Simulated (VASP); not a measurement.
# CdO (P6_3mc) in VASP: reference runs

Reference runs on CdO: the cell as given and a disturbed copy.

Program: VASP 6.6.1. These are calculated values, not measurements. Logs are shortened: lines on timing, memory, paths and dates and some standing lists are left out, and cuts for length are marked.

## 1. The crystal as given

Symmetry: P6_3mc, No. 186, hexagonal system. The conventional cell has a = 3.644 Å, b = 3.644 Å, c = 5.728 Å, α = 90.00°, β = 90.00°, γ = 120.00°. Cd (site symmetry 3m) has 4 O at 2.20 to 2.22 Å as nearest neighbours. O (site symmetry 3m) has 4 Cd at 2.20 to 2.22 Å as nearest neighbours.

Measurements of this composition are mostly on another form, of space group No. 225.

## 2. Single point, PBE

Contents of INCAR:

```
  PREC = Accurate
  ENCUT = 520
  EDIFF = 1E-7
  ISMEAR = -1
  SIGMA = 0.05
  LREAL = F
  LASPH = T
  NELM = 60
  ALGO = Normal
  ISIF = 2
  LWAVE = F
  LCHARG = F
  GGA = PE
  NBANDS = 26
```

Contents of KPOINTS:

```
Automatic mesh
0
Gamma
  8 8 5
```

Contents of POSCAR:

```
CdO
1.0
    3.6438946123      0.0000000000      0.0000000000
   -1.8219473062      3.1557053030      0.0000000000
    0.0000000000      0.0000000000      5.7284941100
Cd O
2 2
Direct
    0.3333333333      0.6666666667      0.9986615200
    0.6666666667      0.3333333333      0.4986615200
    0.3333333333      0.6666666667      0.3862384800
    0.6666666667      0.3333333333      0.8862384800
```

Potentials or basis: VASP PAW PBE potentials, release 64 (Cd, O).

Run with:

```sh
cat potpaw_PBE.64/Cd/POTCAR potpaw_PBE.64/O/POTCAR > POTCAR
mpirun -np 1 vasp_std > vasp.out
```

OUTCAR:

```text
PREC = Accurate
   ENCUT = 520
   EDIFF = 1E-7
   ISMEAR = -1
   LREAL = F
   LASPH = T
   NELM = 60
   ISIF = 2
   GGA = PE

 ion  position               nearest neighbor table
   1  0.333  0.667  0.999-   4 2.20   4 2.20   4 2.20   3 2.22   2 3.55   2 3.55   2 3.55   2 3.55
                             2 3.55   2 3.55
   2  0.667  0.333  0.499-   3 2.20   3 2.20   3 2.20   4 2.22   1 3.55   1 3.55   1 3.55   1 3.55
                             1 3.55   1 3.55
   3  0.333  0.667  0.386-   2 2.20   2 2.20   2 2.20   1 2.22
   4  0.667  0.333  0.886-   1 2.20   1 2.20   1 2.20   2 2.22

  LATTYP: Found a hexagonal cell.
 ALAT       =     3.6438946123
 C/A-ratio  =     1.5720800735

  Lattice vectors:

 A1 = (   3.6438946123,   0.0000000000,   0.0000000000)
 A2 = (  -1.8219473062,   3.1557053030,   0.0000000000)
 A3 = (   0.0000000000,   0.0000000000,   5.7284941100)

Analysis of symmetry for initial positions (statically):
=====================================================================
 Subroutine PRICEL returns:
 Original cell was already a primitive cell.

 Routine SETGRP: Setting up the symmetry group for a
 hexagonal supercell.

 Subroutine GETGRP returns: Found 12 space group operations
 (whereof  6 operations were pure point group operations)
 out of a pool of 24 trial point group operations.

The static configuration has the point symmetry C_3v.
 The point group associated with its full space group is C_6v.

Analysis of symmetry for dynamics (positions and initial velocities):
=====================================================================
 Subroutine PRICEL returns:
 Original cell was already a primitive cell.

 Routine SETGRP: Setting up the symmetry group for a
 hexagonal supercell.

 Subroutine GETGRP returns: Found 12 space group operations
 (whereof  6 operations were pure point group operations)
 out of a pool of 24 trial point group operations.

The dynamic configuration has the point symmetry C_3v.
 The point group associated with its full space group is C_6v.

 Subroutine INISYM returns: Found 12 space group operations
 (whereof  6 operations are pure point group operations),
 and found     1 'primitive' translations

----------------------------------------------------------------------------------------

                                     Primitive cell

  volume of cell :      65.8723

  direct lattice vectors                    reciprocal lattice vectors
     3.643894612  0.000000000  0.000000000     0.274431647  0.158443185  0.000000000
    -1.821947306  3.155705303  0.000000000     0.000000000  0.316886371  0.000000000
     0.000000000  0.000000000  5.728494110     0.000000000  0.000000000  0.174565947

  length of vectors
     3.643894612  3.643894612  5.728494110     0.316886371  0.316886371  0.174565947

  position of ions in fractional coordinates (direct lattice)
     0.333333333  0.666666667  0.998661520
     0.666666667  0.333333333  0.498661520
     0.333333333  0.666666667  0.386238480
     0.666666667  0.333333333  0.886238480

  ion indices of the primitive-cell ions
   primitive index   ion index
                 1           1
                 2           2
                 3           3
                 4           4

----------------------------------------------------------------------------------------

 KPOINTS: Automatic mesh

Automatic generation of k-mesh.
 Grid dimensions read from file:
 generate k-points for:    8    8    5

 Generating k-lattice:

  Cartesian coordinates                     Fractional coordinates (reciprocal lattice)
     0.034303956  0.019805398  0.000000000     0.125000000  0.000000000  0.000000000
     0.000000000  0.039610796  0.000000000     0.000000000  0.125000000  0.000000000
     0.000000000  0.000000000  0.034913189     0.000000000  0.000000000  0.200000000

  Length of vectors
     0.039610796  0.039610796  0.034913189

  Shift w.r.t. Gamma in fractional coordinates (k-lattice)
     0.000000000  0.000000000  0.000000000

 Subroutine IBZKPT returns following result:
 ===========================================

 Found     30 irreducible k-points:

 Following reciprocal coordinates:
            Coordinates               Weight
  0.000000  0.000000  0.000000      1.000000
  0.125000 -0.000000  0.000000      6.000000
  0.250000 -0.000000  0.000000      6.000000
  0.375000 -0.000000  0.000000      6.000000
  0.500000 -0.000000  0.000000      3.000000
  0.125000  0.125000  0.000000      6.000000
[... 16 lines left out ...]
  0.250000 -0.000000  0.400000     12.000000
  0.375000 -0.000000  0.400000     12.000000
 [... further k-points ...]
   k-points           NKPTS =     30   k-points in BZ     NKDIM =     30   number of bands    NBANDS=     26
   number of dos      NEDOS =    301   number of ions     NIONS =      4
   total plane-waves  NPLWV =  37632
   dimension x,y,z NGX =    28 NGY =   28 NGZ =   48
   dimension x,y,z NGXF=    56 NGYF=   56 NGZF=   96
   ions per type =               2   2
   NGX,Y,Z   is equivalent  to a cutoff of  12.77, 12.77, 13.93 a.u.
   NGXF,Y,Z  is equivalent  to a cutoff of  25.55, 25.55, 27.86 a.u.
 SYSTEM =  unknown system
   PREC   = accura    normal or accurate (medium, high low for compatibility)
   ISTART =      0    job   : 0-new  1-cont  2-samecut
   ICHARG =      2    charge: 1-file 2-atom 10-const
   ISPIN  =      1    spin polarized calculation?
   LNONCOLLINEAR =      F non collinear calculations
   LSORBIT =      F    spin-orbit coupling
   LASPH  =      T    aspherical Exc in radial PAW
   ENCUT  =  520.0 eV  38.22 Ry    6.18 a.u.   6.78  6.78 10.65*2*pi/ulx,y,z
   NELM   =     60;   NELMIN=  2; NELMDL= -5     # of ELM steps
   EDIFF  = 0.1E-06   stopping-criterion for ELM
   LREAL  =      F    real-space projection
   EDIFFG = 0.1E-05   stopping-criterion for IOM
   NSW    =      0    number of steps for IOM
   IBRION =     -1    ionic relax: 0-MD 1-quasi-New 2-CG
   NFREE  =      0    steps in history (QN), initial steepest desc. (CG)
   ISIF   =      2    stress and relaxation
   ISYM   =      2    0-nonsym 1-usesym 2-fastsym
   POTIM  = 0.5000    time-step for ionic-motion
   TEBEG  =    0.0;   TEEND  =   0.0 temperature during run
   PSTRESS=    0.0 pullay stress
   NELECT =      36.0000    total number of electrons
   NUPDOWN=      -1.0000    fix difference up-down
   EMIN   =  10.00;   EMAX   =-10.00  energy-range for DOS
   EFERMI =   0.00;   METHOD = LEGACY
   ISMEAR =    -1;   SIGMA  =   0.05  broadening in eV -4-tet -1-fermi 0-gaus
   EFERMI_NEDOS =   21; number of points for ismear=-14 and -15
   IALGO  =     38    algorithm
   IMIX   =      4    mixing-type and parameters
     AMIX     =   0.40;   BMIX     =  1.00
     AMIX_MAG =   1.60;   BMIX_MAG =  1.00
  volume/ion in A,a.u.               =      16.47       111.13
  Fermi-wavevector in a.u.,A,eV,Ry     =   1.338468  2.529338 24.374802  1.791497
  Thomas-Fermi vector in A             =   2.466936
   LORBIT       =      0    0 simple, 1 ext, 2 COOP (PROOUT), +10 PAW based schemes
   GGA     = PE    functional components
   LHFCALC =     F    Hartree Fock is set to
   AEXX    =    0.0000 exact exchange contribution
   IVDW    =     0    specifies the selected vdW correction
   LEPSILON=     F    determine dielectric tensor
   LRPA    =     F    only Hartree local field effects (RPA)
 non-spin polarized calculation
  energy-cutoff  :      520.00
  volume of cell :       65.87
 maximum number of plane-waves:      1791
 NGX is ok and might be reduce to    28
   NGX = 13   NGY = 13   NGZ = 21

 number of electron      36.0000006 magnetization

 Free energy of the ion-electron system (eV)
  ---------------------------------------------------
  ext. energy  EPLUGINS =         0.00000000
  ---------------------------------------------------
  free energy    TOTEN  =       -15.40765374 eV

  energy without entropy =      -15.40641090  energy(sigma->0) =      -15.40703232

 E-fermi :   0.4087     XC(G=0): -10.1081

 val. band max:        0.3326064017   @ k =   0.0000   0.0000   0.0000
 cond. band min:       1.1046175887   @ k =   0.0000   0.0000   0.2000
 fundamental gap:      0.7720111870
 Fermi energy:         0.4087287337

 k-point     1 :       0.0000    0.0000    0.0000
  band No.  band energies     occupation
      1     -16.4984      2.00000
      2     -16.2138      2.00000
      3      -6.6456      2.00000
      4      -6.6456      2.00000
      5      -6.5595      2.00000
      6      -6.4869      2.00000
[... 18 lines left out ...]
     25      12.7985      0.00000
     26      13.4043      0.00000

 k-point     2 :       0.1250   -0.0000    0.0000
  band No.  band energies     occupation
      1     -16.4628      2.00000
      2     -16.1998      2.00000
      3      -6.6380      2.00000
      4      -6.5955      2.00000
      5      -6.5012      2.00000
      6      -6.4450      2.00000
[... 18 lines left out ...]
     25      13.0842      0.00000
     26      13.4766      0.00000

 k-point     3 :       0.2500   -0.0000    0.0000
  band No.  band energies     occupation
      1     -16.3746      2.00000
      2     -16.1694      2.00000
      3      -6.5788      2.00000
      4      -6.4946      2.00000
      5      -6.3899      2.00000
      6      -6.2843      2.00000
[... 18 lines left out ...]
     25      12.0858      0.00000
     26      13.0946      0.00000

 k-point     4 :       0.3750   -0.0000    0.0000
  band No.  band energies     occupation
      1     -16.2790      2.00000
      2     -16.1480      2.00000
      3      -6.5441      2.00000
      4      -6.4346      2.00000
      5      -6.2222      2.00000
      6      -6.0620      2.00000
[... 18 lines left out ...]
     25      12.0485      0.00000
     26      12.7327      0.00000
[... 496 lines left out ...]
      1     -16.3653      2.00000
      2     -16.2837      2.00000
      3      -6.5927      2.00000
      4      -6.5568      2.00000
      5      -6.5392      2.00000
      6      -6.5015      2.00000
[... 18 lines left out ...]
     25      12.0274      0.00000
     26      12.3237      0.00000

 k-point    23 :       0.2500   -0.0000    0.4000
  band No.  band energies     occupation
      1     -16.2966      2.00000
      2     -16.2329      2.00000
      3      -6.5404      2.00000
      4      -6.4881      2.00000
      5      -6.4191      2.00000
      6      -6.3385      2.00000
[... 18 lines left out ...]
     25      12.0560      0.00000
     26      12.3510      0.00000

 k-point    24 :       0.3750   -0.0000    0.4000
  band No.  band energies     occupation
      1     -16.2262      2.00000
      2     -16.1856      2.00000
      3      -6.5495      2.00000
      4      -6.4647      2.00000
      5      -6.3020      2.00000
      6      -6.1766      2.00000
[... 18 lines left out ...]
     25      12.1180      0.00000
     26      12.2991      0.00000

 [... further k-points ...]

------------------------ aborting loop because EDIFF is reached ----------------------------------------

  FORCE on cell =-STRESS in cart. coord.  units (eV):
  Direction    XX          YY          ZZ          XY          YZ          ZX
  --------------------------------------------------------------------------------------
  -------------------------------------------------------------------------------------
  Total        1.5677870      1.5677870      1.5080471     -0.0000000      0.0000000      0.0000000
  in kB       38.1324680     38.1324680     36.6794471     -0.0000000      0.0000000      0.0000000
  external PRESSURE =      37.6481277 kB  Pullay stress =       0.0000000 kB

 VOLUME and BASIS-vectors are now :
 -----------------------------------------------------------------------------
  energy-cutoff  :      520.00
  volume of cell :       65.87
      direct lattice vectors                 reciprocal lattice vectors
     3.643894612  0.000000000  0.000000000     0.274431647  0.158443185  0.000000000
    -1.821947306  3.155705303  0.000000000     0.000000000  0.316886371  0.000000000
     0.000000000  0.000000000  5.728494110     0.000000000  0.000000000  0.174565947

 POSITION                                       TOTAL-FORCE (eV/Angst)
 -----------------------------------------------------------------------------------
     -0.00000      2.10380      5.72083         0.000000     -0.000000     -0.009795
      1.82195      1.05190      2.85658        -0.000000      0.000000     -0.009795
     -0.00000      2.10380      2.21256        -0.000000      0.000000      0.009795
      1.82195      1.05190      5.07681         0.000000     -0.000000      0.009795
 -----------------------------------------------------------------------------------
    total drift:                               -0.000000      0.000000     -0.000309

  FREE ENERGIE OF THE ION-ELECTRON SYSTEM (eV)
  ---------------------------------------------------
  free  energy   TOTEN  =       -15.4076537413 eV

  energy  without entropy=      -15.4064108974  energy(sigma->0) =      -15.40703232
```

Run time: 66 s. Hardware: 1 thread of Intel Xeon Platinum 8488C (Sapphire Rapids), shared host; peak memory 0.2 GiB.

Results:

```yaml
Free_energy: -15.4077 eV
Pressure: 3.8 GPa
Largest_force: 0.010 eV/Å
Band_gap_on_the_k_mesh: none (metal or under the smearing width)
```

Forces in eV/Å, atoms in the order of the input:
```
Cd   0.000  0.000 -0.010
Cd   0.000  0.000 -0.010
O    0.000  0.000  0.010
O    0.000  0.000  0.010
```

Stress tensor (GPa, compression positive):
```
3.81 0.00 0.00
0.00 3.81 0.00
0.00 0.00 3.67
```

Levels at points of the mesh, in eV from the Fermi level:
```
           k point  band 16  band 17  band 18  band 19  band 20  band 21
(0.00, 0.00, 0.00)    -0.29    -0.16    -0.08    -0.08     3.96     6.61
(0.50, 0.00, 0.00)    -1.90    -1.05    -0.82     4.29     5.65     7.01
```

## 3. Single point, PBE (atoms moved at random, drawn with an rms of 0.05 Å)

Contents of INCAR:

```
SYSTEM = CdO
PREC = Accurate ; ENCUT = 520
EDIFF = 1E-7 ; ISMEAR = -1
SIGMA = 0.05 ; LREAL = .False.
LASPH = .True. ; NELM = 80
ALGO = Normal ; ISIF = 2
LWAVE = .False. ; LCHARG = .False.
GGA = PE ; NBANDS = 26
```

Contents of KPOINTS:

```
Automatic mesh
0
Gamma
  8 8 5
  0 0 0
```

Contents of POSCAR:

```
CdO
1.0
    3.6438946123      0.0000000000      0.0000000000
   -1.8219473062      3.1557053030      0.0000000000
    0.0000000000      0.0000000000      5.7284941100
Cd O
2 2
Direct
    0.3363390000      0.6683210000      1.0072060000
    0.6713530000      0.3355890000      0.5058400000
    0.3221410000      0.6518510000      0.3846780000
    0.6525010000      0.3250610000      0.8857710000
```

Potentials or basis: VASP PAW PBE potentials, release 64 (Cd, O).

Run with:

```sh
cat potpaw_PBE.64/Cd/POTCAR potpaw_PBE.64/O/POTCAR > POTCAR
mpirun -np 1 vasp_std > vasp.out
```

OUTCAR:

```text
SYSTEM = CdO
   PREC = Accurate
   ENCUT = 520
   EDIFF = 1E-7
   ISMEAR = -1
   LREAL = .False.
   LASPH = .True.
   NELM = 80
   ISIF = 2
   GGA = PE

 ion  position               nearest neighbor table
   1  0.336  0.668  0.007-   3 2.16   4 2.19   4 2.19   4 2.27   2 3.54   2 3.55   2 3.55   2 3.56
                             2 3.56   2 3.56
   2  0.671  0.336  0.506-   3 2.17   4 2.18   3 2.21   3 2.27   1 3.54   1 3.55   1 3.55   1 3.56
                             1 3.56   1 3.56
   3  0.322  0.652  0.385-   1 2.16   2 2.17   2 2.21   2 2.27
   4  0.653  0.325  0.886-   2 2.18   1 2.19   1 2.19   1 2.27
[... 898 lines left out ...]
  --------------------------------------------------------------------------------------
  -------------------------------------------------------------------------------------
  Total        1.3819907      1.0494634      2.6625680     -0.1005190     -0.3811274     -0.3420853
  in kB       33.6134430     25.5255536     64.7602572     -2.4448722     -9.2699630     -8.3203629
  external PRESSURE =      41.2997513 kB  Pullay stress =       0.0000000 kB

 VOLUME and BASIS-vectors are now :
 -----------------------------------------------------------------------------
  energy-cutoff  :      520.00
  volume of cell :       65.87
      direct lattice vectors                 reciprocal lattice vectors
     3.643894612  0.000000000  0.000000000     0.274431647  0.158443185  0.000000000
    -1.821947306  3.155705303  0.000000000     0.000000000  0.316886371  0.000000000
     0.000000000  0.000000000  5.728494110     0.000000000  0.000000000  0.174565947

 POSITION                                       TOTAL-FORCE (eV/Angst)
 -----------------------------------------------------------------------------------
      0.00794      2.10902      0.04128        -0.224947     -0.156035     -0.369468
      1.83491      1.05902      2.89770        -0.182055     -0.288232     -0.213193
     -0.01379      2.05705      2.20363         0.174349      0.291901      0.351981
      1.78540      1.02580      5.07413         0.232653      0.152367      0.230680
 -----------------------------------------------------------------------------------
    total drift:                                0.000106      0.000195     -0.000038

  FREE ENERGIE OF THE ION-ELECTRON SYSTEM (eV)
  ---------------------------------------------------
  free  energy   TOTEN  =       -15.3732707035 eV

  energy  without entropy=      -15.3719880150  energy(sigma->0) =      -15.37262936
```

stdout:

```text
POSCAR found type information on POSCAR CdO
 POSCAR found :  2 types and       4 ions
 scaLAPACK will be used
 LDA part: xc-table for (Slater+PW92), standard interpolation
 POSCAR, INCAR and KPOINTS ok, starting setup
 FFT: planning ... GRIDC
 FFT: planning ... GRID_SOFT
 FFT: planning ... GRID
 WAVECAR not read
 entering main loop
```

Run time: 4.4 min. Hardware: 1 thread of Intel Xeon Platinum 8488C (Sapphire Rapids), shared host; peak memory 0.34 GiB.

What came out:

- Free energy: -15.3733 eV
- Pressure: 4.1 GPa
- Largest force: 0.489 eV/Å
- Band gap on the k mesh: none (metal or under the smearing width)

Forces in eV/Å, atoms in the order of the input:
```
Cd  -0.225 -0.156 -0.369
Cd  -0.182 -0.288 -0.213
O    0.174  0.292  0.352
O    0.233  0.152  0.231
```

Levels at points of the mesh, in eV from the Fermi level:
```
           k point  band 16  band 17  band 18  band 19  band 20  band 21
(0.00, 0.00, 0.00)    -0.28    -0.13    -0.09    -0.07     4.01     6.65
(0.50, 0.00, 0.00)    -1.92    -1.07    -0.74     4.27     5.63     6.96
(0.00, 0.50, 0.00)    -1.90    -1.06    -0.72     4.26     5.62     6.93
(0.50, 0.50, 0.00)    -1.91    -1.12    -0.74     4.28     5.63     7.02
```
